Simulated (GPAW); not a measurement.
Runs of GPAW 26.7.0 on GaN. It takes space group P6_3mc (No. 186, hexagonal). The conventional cell has a = 3.212 Å, b = 3.212 Å, c = 10.357 Å, α = 90.00°, β = 90.00°, γ = 120.00°. Ga (site symmetry 3m) is surrounded by 4 N at 1.95 to 2.00 Å. Ga (site symmetry 3m) has 3 N at 1.94 Å as nearest neighbours. N (site symmetry 3m) is surrounded by 4 Ga at 1.94 to 2.00 Å. N (site symmetry 3m) has 3 Ga at 1.95 Å as nearest neighbours. The cell is a database's computed one.

| task | level | potentials or basis | cell | k mesh | cutoff (eV) | smearing | optimizer | fmax | max steps | response ecut | response k mesh | mesh quality | gap on the mesh (eV) | pressure (GPa) | relaxed volume (Å³/atom) | largest force (eV/Å) |
| --- | --- | --- | --- | --- | --- | --- | --- | --- | --- | --- | --- | --- | --- | --- | --- | --- |
| relaxation of cell and atoms | SOGGA | PAW data sets generated in the run's folder for this functional, pw | relaxed | 6 × 6 × 2 | 800 | fermi-dirac 0.05 eV | BFGS | 0.02 eV/Å | 40 | - | - | coarse | 1.26 | 0.0 | 11.10 | 0.01 |
| dielectric tensor | PBE | GPAW PAW data sets (gpaw-data 1.2.1), pw | as given | 8 × 8 × 2 | 550 | fermi-dirac 0.001 eV | - | - | - | 80 eV | 10 × 10 × 3 | not flagged | 0.81 | - | - | - |
| relaxation of cell and atoms | revTPSS | GPAW PAW data sets (gpaw-data 1.2.1), pw | relaxed | 6 × 6 × 2 | 800 | fermi-dirac 0.05 eV | BFGS | 0.05 eV/Å | 60 | - | - | coarse | 1.08 | 0.0 | (a) | 0.03 |
| relaxation of cell and atoms | PBE+D4 | GPAW PAW data sets (gpaw-data 1.2.1), pw | relaxed | 6 × 6 × 2 | 800 | fermi-dirac 0.05 eV | LBFGS | 0.01 eV/Å | 100 | - | - | coarse | 1.26 | 0.0 | (b) | - |
| band structure | LDA | JTH PAW 2.0, LDA, pw | as given | 6 × 6 × 2 | 800 | fermi-dirac 0.05 eV | - | - | - | - | - | coarse | 0.81 | -11.1 | - | 0.23 |

Alike in all rows: no spin polarisation.

Q: Fill in the values left out.

A: (a) 11.18; (b) 11.14.

Caveats: the data sets keep Ga 3d, Li 1s and Be 1s frozen, and some such compounds lay over 1.5 % in volume off other programs (some runs); the real-space grid changes only in steps as the cell moves (some runs); the long-wavelength limit can be off by a per cent or two (some runs); an odd mesh through Γ misses points on the zone boundary, where band edges often lie (some runs); the PAW data sets were made with another functional, which shifts forces and pressure a little (some runs); the program truncates these outside data sets (some runs).

A k mesh can miss the band edges, and the runs leave out spin-orbit coupling on Ga.

Not every run made on this cell is shown here.

Time and hardware: 5 timed runs behind this (inputs of 8 atoms) took 4 to 31 min of wall time each (median 7.5 min), on one thread of various AMD EPYC, Arm Neoverse and Intel Xeon processors. Of these: LDA band structure, 4 min; SOGGA cell relaxation, 7.5 min; PBE+D4 cell relaxation, 17 min; revTPSS cell relaxation, 31 min. Each time covers all that its run computed. The hosts were shared with other jobs, which can slow a run.
